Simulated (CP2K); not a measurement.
**GaSb in CP2K: convergence with cutoff ry**

The system is GaSb.

```
CELL_PARAMETERS angstrom
4.32608 0.00000 0.00000
2.16304 3.74649 0.00000
2.16304 1.24883 3.53223
ATOMIC_POSITIONS crystal
Sb 0.74551 0.75952 0.75872
Ga 0.98781 0.98524 0.01107
```

The cell isn't the ideal one: atoms moved at random, drawn with an rms of 0.05 Å.

| Item | Value |
| --- | --- |
| Program | CP2K 2026.2 |
| Task | single point |
| Functional | LDA |
| Potentials or basis | GTH_POTENTIALS Sb GTH-PADE-q5, Ga GTH-PADE-q13; DZVP-MOLOPT-PBE-GTH basis |
| Density cutoff | 1225 eV |
| k mesh | 6 × 6 × 6 |
| Occupations | fermi-dirac, width 0.1 eV |
| Spin | no spin polarisation |

These are the settings of the first run; the series varies cutoff ry, with any setting tied to it.

Hardware: 1 thread of Arm Neoverse V2, with other jobs on the host.

Q: The values tried are 90 Ry, 140 Ry, 190 Ry, 250 Ry, 320 Ry, 380 Ry, 450 Ry, 560 Ry, 720 Ry, loosest first. From which on does the pressure stay within 0.1 GPa of the tightest run that finished?

A: From 190 Ry on.

| cutoff ry | energy less the tightest run, at zero smearing (meV/atom) | pressure (GPa) | SCF cycles | CPU time (s) | peak memory (GiB) |
| --- | --- | --- | --- | --- | --- |
| 90 Ry | 337.45 | - | 13 | 19 | 0.19 |
| 140 Ry | -5.15 | -1.36 | 13 | 20 | 0.2 |
| 190 Ry | -7.25 | -0.97 | 13 | 21 | 0.2 |
| 250 Ry | -0.56 | -1.05 | 13 | 20 | 0.23 |
| 320 Ry | -0.22 | -1.06 | 13 | 20 | 0.24 |
| 380 Ry | -0.02 | -1.06 | 13 | 20 | 0.27 |
| 450 Ry | 0.01 | -1.06 | 13 | 22 | 0.3 |
| 560 Ry | 0.01 | -1.06 | 13 | 23 | 0.32 |
| 720 Ry | 0.00 | -1.06 | 13 | 27 | 0.39 |

Against the tightest run, the energy stays within 1 meV/atom from 250 Ry on. The tightest run that finished is the yardstick and may itself not be fully converged.

Caveat, for the tightest run too: the basis of atomic orbitals isn't converged, which shifts pressures, moduli and gaps.
